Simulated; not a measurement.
## Epitaxial strain in CaCd: moduli and critical thickness

Level of theory: DFT r2SCAN, scalar-relativistic, plane waves, PAW. Settings: 500 eV cutoff, 12×12×12 k-mesh, Gaussian smearing of 0.10 eV, no spin polarisation.

Starting point, cell and atoms relaxed:

```
CELL_PARAMETERS angstrom
3.81636 0.00000 0.00000
0.00000 3.81636 0.00000
0.00000 0.00000 3.81636
ATOMIC_POSITIONS crystal
Ca 0.00000 0.00000 0.00000
Cd 0.50000 0.50000 0.50000
```

The a-b plane is strained alike in both directions, as on a substrate, while c and the atoms relax within the symmetry that the strain leaves. Stress is positive in compression; energies are free energies at the smearing used, per atom. In a metal the modulus and the response of c depend on the k mesh and the smearing, and in simple metals such as Al they can be off by tens of per cent.

```
strain (%) c (Å)  σ in plane (GPa)  ΔE (meV/atom)
      -6.0  4.1228              2.71          27.22
      -4.0  4.0206              1.72          11.77
      -2.0  3.9197              0.81           2.75
      +0.0  3.8164              0.04           0.00
      +2.0  3.7443             -0.94           3.03
      +4.0  3.6943             -2.04          13.34
      +6.0  3.6416             -2.96          31.03
```

Question: Get the biaxial modulus twice, from the stresses and from the energies of the innermost pair.

Answer: From stress: M = −Δσ/Δε = (0.81 − (-0.94)) / 0.040 = 44 GPa. Two in-plane directions each store σε/2, so the energy density is Mε²: M = (mean ΔE)/(V ε²) = 2.89 meV / (27.792 Å³ × 0.020²) × 0.16022 GPa Å³/meV = 42 GPa. The two differ by 4 %: energies of a few meV carry noise.

Question: How well does Mε², with M from the stresses, predict the outermost points?

Answer: 27.2 meV predicted against 27.2 computed at -6.0 %; 27.2 meV predicted against 31.0 computed at +6.0 %. The departures hold terms beyond second order and the noise of the energies.

Question: How does c respond, and up to what thickness can a film with 1 % or 2 % misfit stay coherent on a thick substrate?

Answer: c answers with ε_c = −1.14 ε. In an isotropic solid that ratio is 2ν/(1 − ν), so ν = r/(2 + r) = 0.36. A film of thickness h stores Mε²h per area, 4.4 mJ/m² per nm at 1 %. The Matthews–Blakeslee balance for pure edge misfit dislocations, h = b/(8πf(1 + ν)) × (ln(h/b) + 1), with b taken as the in-plane vector a = 3.82 Å, solved by iteration, gives 3.6 nm at f = 1 % and 1.2 nm at 2 %. This is an isotropic estimate in which the moduli cancel; the real Burgers vector, glide system, anisotropy and slow kinetics can shift it by a factor of a few, mostly upward.

Wall-clock times with 2 atoms in the input, where recorded: r2SCAN single point, 13 s; r2SCAN cell relaxation (6 runs), 84 s to 2.2 min each. They ran on one thread (processor not recorded). Each time covers all that its run computed. The program was a development build.
